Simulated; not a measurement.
## Telling polymorphs of CaF2 apart by Ca-43

The numbers come from a DFT calculation (PBE, plane waves and PAW, scalar-relativistic, 420 eV cutoff). Q(Ca-43) = -40.80 mb, I = 7/2. The cells come from the Materials Project (computed, not necessarily observed phases), with the atoms as given. Calculated pressures reach 3 GPa in size in them. Spin–orbit coupling is left out.

Problem. Rank the structures by their largest Ca-43 |C_Q|, smallest first.
A.
CaF2
Space group Fm-3m (No. 225); a = 5.5161 Å.

| site | Wyckoff | site symmetry | x | y | z |
| --- | --- | --- | --- | --- | --- |
| Ca | 4a | m-3m | 0.0000 | 0.0000 | 0.0000 |
| F | 8c | -43m | 0.7500 | 0.7500 | 0.7500 |
B.
CaF2
Space group Pnma (No. 62); a = 5.9291, b = 3.5636, c = 6.9918 Å.

```csv
site,Wyckoff,site symmetry,x,y,z
Ca,4c,.m.,0.2491,0.2500,0.8881
F5,4c,.m.,0.4786,0.2500,0.1657
F9,4c,.m.,0.6435,0.7500,0.4265
```

Solution. A (0 MHz), B (1.74 MHz).

Cost: of two timed runs behind this (inputs of 3 to 12 atoms), the shorter needed 1.9 s of wall time and the longer 10 s, on one thread of Arm Neoverse V1 or Intel Xeon Platinum 8375C (Ice Lake). The hosts were shared, so the times are rough. The program was a development build.
